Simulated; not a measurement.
Calculated with an electronic-structure code: CdPdF6, settings compared

Input:

```yaml
crystal:
  lattice:
    - [5.042568, 0.0, 0.0]
    - [-2.521284, 4.366993, 0.0]
    - [-2.521284, 1.455664, 4.761325]
  atoms:
    - { symbol: F, position: [0.25, 0.083, 0.751] }
    - { symbol: F, position: [0.917, 0.416, 0.751] }
    - { symbol: F, position: [0.584, 0.75, 0.751] }
    - { symbol: F, position: [0.75, 0.917, 0.249] }
    - { symbol: F, position: [0.083, 0.584, 0.249] }
    - { symbol: F, position: [0.416, 0.25, 0.249] }
    - { symbol: Cd, position: [0.5, 0.5, 0.5] }
    - { symbol: Pd, position: [0.0, 0.0, 0.0] }
  symmetry: { tolerance: 0.0003 }
kpoints:
  mp_grid: { grid: [4, 4, 4], shift: [0, 0, 0] }
magnetization:
  spin_polarized: false
scf:
  occupations: { method: cold, width: 0.1279 }
hamiltonian:
  pseudopotentials: { kind: paw }
  xc: pbe
basis:
  ecutwfc: 420
output:
  forces: true
  stress: true
  eigenvalues: true
relax:
  max_steps: 40
  cell: {}
```

The command:

```bash
dft run input.yaml --threads 1 --pin off --max-ram 2560MiB --backend cpu --events-out ev --progress --plain --runs-dir out
```

Origin of the cell: a database entry, scaled a little.

Output of this run (shortened):

```
Pseudopotentials: kind: paw
Pseudopotential: F, paw, valence charge 7, recommended cutoff 420 eV (normal), F.paw
Pseudopotential: Cd, paw, valence charge 20, recommended cutoff 420 eV (normal), Cd.paw
Pseudopotential: Pd, paw, valence charge 18, recommended cutoff 420 eV (normal), Pd.paw
Functional definition: PBE
  exchange = pbe_x(kappa = kappa, mu = beta*pi^2/3)
  correlation = pbe_c(beta = beta)
Crystal: 8 atoms, lattice volume = 104.848 Å³
Basis set: ecut = 420 eV, 2079 PW (Γ), exchange–correlation on 72×72×80 points (8 copies of the dense FFT grid, shifted against one another)
Bands: 48, of which v1, the nominal top of the filled ones, is band 40 counted from 1 (39 counted from 0)
Symmetry: 6 space group operations
Space group: R-3 (ITA 148), of the structure as read, at distance tolerance 1.4e-3 Å
[… 7 lines left out …]
Initial density: superposition of atomic densities (neutral atoms: chi_scale 0, normalization atom), corrected by the library's trained network
Functional: x = pbe(κ = 0.804, μ = 0.219515), c = pbe(β = 0.066725)
SCF iter   1: F=—  HF=-20072.540970 eV  Δρ=2.92e-3  dr2=4.30e-3  defer=12
SCF iter   2: F=—  HF=-20072.542817 eV  S|Δr|=   5.66e-8  Δρ=1.69e-3  dr2=2.01e-3  defer=12
SCF iter   3: F=—  HF=-20072.542932 eV  S|Δr|=   3.50e-8  Δρ=1.05e-3  dr2=6.56e-4  defer=12
SCF iter   4: F=—  HF=-20072.543071 eV  S|Δr|=   1.32e-8  Δρ=3.19e-4  dr2=5.77e-5  defer=12
SCF iter   5: F=—  HF=-20072.543133 eV  S|Δr|=   5.47e-9  Δρ=5.22e-5  dr2=2.54e-6  defer=12
SCF iter   6: F=—  HF=-20072.543135 eV  S|Δr|=  3.95e-10  Δρ=1.38e-5  dr2=3.05e-7  defer=12
SCF iter   7: F=-20072.543135 eV  HF=-20072.543135 eV  S|Δr|=  2.81e-10  Δρ=4.40e-6  dr2=2.34e-8
relax step   1: F+E_penalty+E_count = -20072.543135 eV  Δ(F+E_penalty+E_count) = +0.000e0 eV  max|allowed force component| = 2.090e0 eV/Å  Δτ_max = 0.0000 Å  P = +4.187 GPa  Ω = 104.848 Å³  ( […]
relax step   2: F+E_penalty+E_count = -20073.739202 eV  Δ(F+E_penalty+E_count) = -1.196e0 eV  max|allowed force component| = 8.487e-1 eV/Å  Δτ_max = 0.1331 Å  P = -0.452 GPa  Ω = 113.139 Å³ […]
relax step   3: F+E_penalty+E_count = -20073.837988 eV  Δ(F+E_penalty+E_count) = -9.879e-2 eV  max|allowed force component| = 6.725e-1 eV/Å  Δτ_max = 0.0789 Å  P = +5.958 GPa  Ω = 111.625 Å³ […]
relax step   4: F+E_penalty+E_count = -20073.954627 eV  Δ(F+E_penalty+E_count) = -1.166e-1 eV  max|allowed force component| = 4.048e-2 eV/Å  Δτ_max = 0.0633 Å  P = -0.442 GPa  Ω = 113.830 Å³ […]
relax step   5: F+E_penalty+E_count = -20073.961372 eV  Δ(F+E_penalty+E_count) = -6.745e-3 eV  max|allowed force component| = 4.209e-3 eV/Å  Δτ_max = 0.0163 Å  P = +0.025 GPa  Ω = 112.828 Å³ […]
[… 4 lines left out …]
relax step  10: F+E_penalty+E_count = -20074.032685 eV  Δ(F+E_penalty+E_count) = -2.217e-2 eV  max|allowed force component| = 2.753e-3 eV/Å  Δτ_max = 0.0000 Å  P = +0.102 GPa  Ω = 116.830 Å³  stress off target by 1.74e-1 GPa […]
relax step  11: F+E_penalty+E_count = -20074.030715 eV  Δ(F+E_penalty+E_count) = +1.970e-3 eV  max|allowed force component| = 4.349e-3 eV/Å  Δτ_max = 0.0096 Å  P = -0.001 GPa  Ω = 117.453 Å³ […]
relax step  12: F+E_penalty+E_count = -20074.033763 eV  Δ(F+E_penalty+E_count) = -3.048e-3 eV  max|allowed force component| = 4.262e-3 eV/Å  Δτ_max = 0.0000 Å  P = +0.012 GPa  Ω = 117.453 Å³  stress off target by 7.62e-2 GPa […]
relax step  13: F+E_penalty+E_count = -20074.032656 eV  Δ(F+E_penalty+E_count) = +1.108e-3 eV  max|allowed force component| = 1.022e-3 eV/Å  Δτ_max = 0.0049 Å  P = -0.008 GPa  Ω = 117.763 Å³ […]
relax step  14: F+E_penalty+E_count = -20074.033668 eV  Δ(F+E_penalty+E_count) = -1.012e-3 eV  max|allowed force component| = 9.989e-4 eV/Å  Δτ_max = 0.0000 Å  P = -0.003 GPa  Ω = 117.763 Å³  stress off target by 4.37e-2 GPa […]
SCF 14 converged in 6 iterations: F = -20074.033668 eV  dr2 = 1.37e-11
basis re-selected at this cell: Δ(F+E_penalty+E_count) = -1.012e-3 eV, ΔP = +0.005 GPa vs the last step (what re-selecting the basis moved, of the pressure what is left beyond the Pulay corre […]
SCF converged after 6 iterations
Stability not checked: this state was not tested for a lower state beside it, because cold or Methfessel-Paxton smearing, or corrected tetrahedra, fill the levels in a way that the test cannot read (fill_not_monotonic; […]
Free energy (F): -20074.033668 eV
Harris-Foulkes:  -20074.033668 eV  (|F-HF|=2.55e-11)
Internal energy: -20074.033668 eV  (E = F + TS)
E sigma→0 (E₀):  -20074.033668 eV
Fermi energy:    4.016626 eV
--- Per-component energies (eV) ---
  E_band       = -1213.178017
  E_kinetic    = 2238.928360
  E_local      = -10770.837852  (includes V_loc(G=0)·N_el)
  E_nonlocal   = 693.524110
  E_hartree    = 4462.065459
  E_xc         = -816.789371
  E_vxc        = -1036.934646  (∫ρ·V_xc dr)
  E_paw        = -9034.233876  (= ΣΔE_a)
  E_vpaw       = -1262.001515  (= ΣTr[D̂ρ^β])
  E_aug_tail   = 0.012522  (compensation charges beyond the density's cutoff)
  E_ewald      = -6846.703021
  E_smearing   = 0.000000  (= −TS)
  Σ components = -20074.033668   (vs F -20074.033668, Δ=0.00e0)
--- Forces (eV/Å), atoms counted from 1 ---
  atom   1  F     -0.000829    -0.000119     0.000999
  atom   2  F      0.000518    -0.000659     0.000999
  atom   3  F      0.000311     0.000778     0.000999
  atom   4  F      0.000829     0.000119    -0.000999
  atom   5  F     -0.000518     0.000659    -0.000999
  atom   6  F     -0.000311    -0.000778    -0.000999
  atom   7  Cd    -0.000000     0.000000     0.000000
  atom   8  Pd    -0.000000     0.000000     0.000000
  max |Σ_I F_I| component: 3.14e-18 eV/Å
--- Stress (GPa, compression-positive) ---
        0.017342       0.000000       0.000000
       -0.000000       0.017342       0.000000
       -0.000000       0.000000      -0.043653
  P = ⅓ Tr σ = -0.0030 GPa (-0.030 kbar)
--- Relaxed structure (10 steps of the walk, 10 accepted, 4 SCFs on fresh bases) ---
  F+E_penalty+E_count = -20074.033668 eV   max|allowed force component| = 9.989e-4 eV/Å   (the final SCF, on the basis selected at the relaxed cell)
  cell:  # Å, volume = 117.7625 Å³
    - [5.301410, 1.998e-17, 1.964e-17]
    - [-2.650705, 4.591155, 1.607e-7]
    - [-2.650705, 1.530385, 4.838310]
  atoms:
    - { symbol: F, position: [0.221876, 0.081179, 0.767071] }
    - { symbol: F, position: [0.918821, 0.373625, 0.767071] }
    - { symbol: F, position: [0.626375, 0.778124, 0.767071] }
    - { symbol: F, position: [0.778124, 0.918821, 0.232929] }
    - { symbol: F, position: [0.081179, 0.626375, 0.232929] }
    - { symbol: F, position: [0.373625, 0.221876, 0.232929] }
    - { symbol: Cd, position: [0.5, 0.5, 0.5] }
    - { symbol: Pd, position: [8.853e-19, 1.084e-19, 4.582e-19] }
```

The same input was run again with these changes:

1. `hamiltonian.xc` pbe → pbesol; `accuracy` default → low
2. `scf.lower_state_search` default → "off"; `basis.ecutwfc` 420 → "500 eV"
3. `crystal.symmetry` { tolerance: 0.0003 } → { detect: false }
4. `scf.occupations.width` 0.1279 → default; `scf.occupations.method` cold → tetrahedron_uncorrected

| run | end | SCF iterations | volume (Å³/atom) | max force component (eV/Å) | moment (μB) | ΔE(σ→0) (meV/atom) |
| --- | --- | --- | --- | --- | --- | --- |
| base | converged | 96 | 14.72 | 0.001 | – | 0 |
| 1 | converged | 82 | 13.68 | 0.000 | – | – |
| 2 | converged | 61 | 14.72 | 0.002 | – | -4.55 |
| 3 | converged | 111 | 14.72 | 0.001 | – | -0.01 |
| 4 | converged | 97 | 14.72 | 0.001 | – | 0.00 |

Energies are compared only where functional, datasets, charge and starting cell are the same.

Not properties of the system: run 1 (too coarse or loose: `accuracy` = low).

Caveats of the base run: the database entry stands far from equilibrium and may be faulty; the relaxation held the start's symmetry, so the end may be a saddle point.

Run 3: the displaced walk ended near the symmetry of the start; the program displaced the start to leave a saddle point.
Run 4: forces and stress under tetrahedra may miss the slope of the energy.

The base run took 30 s on 1 thread of AMD EPYC 9R45 96-Core Processor (Zen 5), with other jobs on the host, peak memory 0.47 GiB, from the program's own first density.
